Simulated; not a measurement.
Crystal: EuSi2Pd2.

```
Eu Pd Si
1.0
    -2.11839    2.11839    4.97638
     2.11839   -2.11839    4.97638
     2.11839    2.11839   -4.97638
Eu Pd Si
1 2 2
Direct
  0.00000 0.00000 0.00000
  0.75000 0.25000 0.50000
  0.25000 0.75000 0.50000
  0.37845 0.37845 0.00000
  0.62155 0.62155 0.00000
```

The cell is a database's computed one.

Base run:

| Quantity | Value |
| --- | --- |
| Program | unnamed code |
| Functional | r2SCAN |
| Potentials or basis | built-in PAW |
| Cutoff | 500 eV |
| Density cutoff | 2000 eV |
| k mesh | 9 × 9 × 9 |
| Occupations | fermi-dirac, width 0.05 eV |
| Spin | collinear spin, ferromagnetic start |
| Starting moments | [7.0, 0.0, 0.0, 0.0, 0.0] μB |

Its results: band gap on the k mesh none (metal or under the smearing width); pressure -0.5 GPa; net moment 6.92 μB per cell; site moments Eu +6.70; Pd +0.02; Si -0.00 μB; largest force 0.010 eV/Å.

**Question.** The run is repeated on the same cell with these changes: functional from r2SCAN to PBEsol; cutoff from 500 eV to 420 eV; density cutoff from 2000 eV to 1680 eV. What comes out?

**Answer.** Band gap on the k mesh none (metal or under the smearing width); pressure -3.8 GPa; net moment 6.81 μB per cell; site moments Eu +6.62; Pd +0.01; Si -0.01 μB; largest force 0.066 eV/Å.

Caveats: spin-orbit coupling is left out, which moves the levels of the heavy elements; without U or exact exchange the f levels are misplaced, which can close gaps and shift moments and volumes; the PAW data sets come from PBE, with cores solved anew for the run's functional, which leaves a small shift of forces and pressure; the density of states is complete only up to the lowest level of the last band computed; the magnetic or orbital state may not be the lowest (some runs).

Not every run made on this cell is shown here.

Timing: of two timed runs behind this (inputs of 5 atoms), the shorter took 45 s of wall time and the longer 82 s, on 2 threads of Intel Xeon Platinum 8488C (Sapphire Rapids). Launch command: `dft run input.yaml --threads 2 --pin off --max-ram 5632MiB --backend cpu --events-out ev --progress --plain --runs-dir out`. The hosts were shared with other jobs. The program was a development build.
